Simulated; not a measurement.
Calculated gradients around a point defect for Sb2S3 with phosphorus replacing S

Defect: phosphorus replacing S, cell charge -1, 40 atoms; a supercell of Sb2S3 (space group Pnma) built from a structure deposited in the COD, with all atoms left at the host's positions.

Space group Pm (No. 6); a = 11.2230, b = 7.6778, c = 11.3110 Å.

```
site  Wyckoff  site symmetry       x       y       z
 Sb1       2c              1  0.3260  0.7500  0.4706
 Sb3       1b              m  0.8259  0.5000  0.0294
 Sb4       1a              m  0.8259  0.0000  0.0294
 Sb5       2c              1  0.1741  0.7500  0.9706
 Sb7       1b              m  0.6741  0.5000  0.5294
 Sb8       1a              m  0.6741  0.0000  0.5294
 Sb9       1b              m  0.0360  0.5000  0.3506
Sb10       1a              m  0.0360  0.0000  0.3506
Sb11       2c              1  0.5360  0.7500  0.1494
Sb13       1b              m  0.4640  0.5000  0.8506
Sb14       1a              m  0.4640  0.0000  0.8506
Sb15       2c              1  0.9640  0.7500  0.6494
 S17       2c              1  0.1918  0.7500  0.2921
 S19       1b              m  0.6918  0.5000  0.2079
 S20       1a              m  0.6918  0.0000  0.2079
 S21       2c              1  0.3082  0.7500  0.7921
 S23       1b              m  0.8082  0.5000  0.7079
 S24       1a              m  0.8082  0.0000  0.7079
   P       1b              m  0.1230  0.5000  0.5498
 S26       1a              m  0.1230  0.0000  0.5498
 S27       2c              1  0.6230  0.7500  0.9502
 S29       1b              m  0.3770  0.5000  0.0498
 S30       1a              m  0.3770  0.0000  0.0498
 S31       2c              1  0.8770  0.7500  0.4502
 S33       1b              m  0.4389  0.5000  0.3751
 S34       1a              m  0.4389  0.0000  0.3751
 S35       2c              1  0.9389  0.7500  0.1249
 S37       1b              m  0.0611  0.5000  0.8751
 S38       1a              m  0.0611  0.0000  0.8751
 S39       2c              1  0.5611  0.7500  0.6249
```

One atom of each set is listed; the run and its k-mesh use a cell of 40 atoms with edges of 11.31, 7.68, 11.22 Å.

The numbers come from a DFT calculation (PBE, plane waves and PAW, scalar-relativistic, 420 eV cutoff, Γ-centred 2×3×2 k-points, Fermi–Dirac smearing 0.01 eV, cell charge -1).

Conventions: |V_zz| ≥ |V_yy| ≥ |V_xx|, η = (V_xx − V_yy)/V_zz, C_Q = eQV_zz/h.

Moments used: Q(121Sb) = -543.0 mb; Q(33S) = -69.40 mb. A dash for C_Q marks nuclei without such a moment.

The last gradient column comes from a run on the pure host: its own cell of 20 atoms at the same lattice, PBE, 3×7×3 k-points, atoms as given. Small differences can come from the two k-meshes. The host run has forces up to 0.3 eV/Å, so its positions are off equilibrium and its gradients hang on them.

**Question.** What gradients do the nuclei at and around the defect feel?

**Answer.** The run is not spin-polarised.

```tsv
site	atoms alike	distance (Å)	to the next image (Å)	V_zz (10²¹ V/m²)	η	C_Q (MHz)	V_zz (η) in the pure host
P	1	0.00	7.68	-3.43	0.79	–	S 6.71 (0.77)
Sb9	1	2.46	8.06	-50.4	0.00	662	-20.2 (0.02)
Sb15	2	2.85	6.13	16.57	0.70	-218	-20.2 (0.02)
Sb1	2	3.11	6.26	-13.54	0.67	178	-15.98 (0.36)
S31	2	3.55	6.48	6.68	0.83	-11.2	6.71 (0.77)
S17	2	3.57	6.50	5.38	0.79	-9.04	4.93 (0.80)
Sb4	1	7.43	7.43	-16.03	0.43	210	-15.98 (0.36)
S27	2	7.46	7.46	6.49	0.80	-10.9	6.71 (0.77)
```

The nearest sites are listed, then the nearest (where missing) and the farthest of each element: 8 of 30 sites, with |V_zz| up to 20.2 on the others.

Against the pure host, among the host's own atoms, the gradient tensor moves most on Sb9 at 2.46 Å, by 31.2 along its most changed direction (V_zz from -20.2 to -50.4); on S27, the farthest listed (7.46 Å), it moves by 0.25. On Sb15 the largest value lies along another axis than in the host, so the two V_zz can't be compared directly.

The impurity has 1 Sb at 2.46 Å; also 4 Sb at 2.85–3.11 Å.

The defect repeats with the cell of 40 atoms, so it feels its images. Sb4 and S27 lie about as near to a second image as to the first, so V_zz and η there (zeros too) aren't those beside a lone defect. A uniform background compensates the cell's charge. Without spin–orbit coupling (the program notes it for Sb) the gradients can shift by some per cent, and by up to a factor of two as the program warns. The neighbours have not yet relaxed around the defect (largest force 1.0 eV/Å), and relaxing can change the values around it severalfold.

Time and hardware: of two timed runs behind this (inputs of 20 to 40 atoms), the shorter needed 44 s of wall time and the longer 66 s, on 4 threads of Arm Neoverse N1 or Intel Xeon 6975P-C (Granite Rapids). Launch command: `dft run input.yaml --threads 4 --pin off --max-ram 8192MiB --backend cpu --events-out ev --progress --plain --runs-dir out`. The machines were shared with other jobs. The program was a development build.
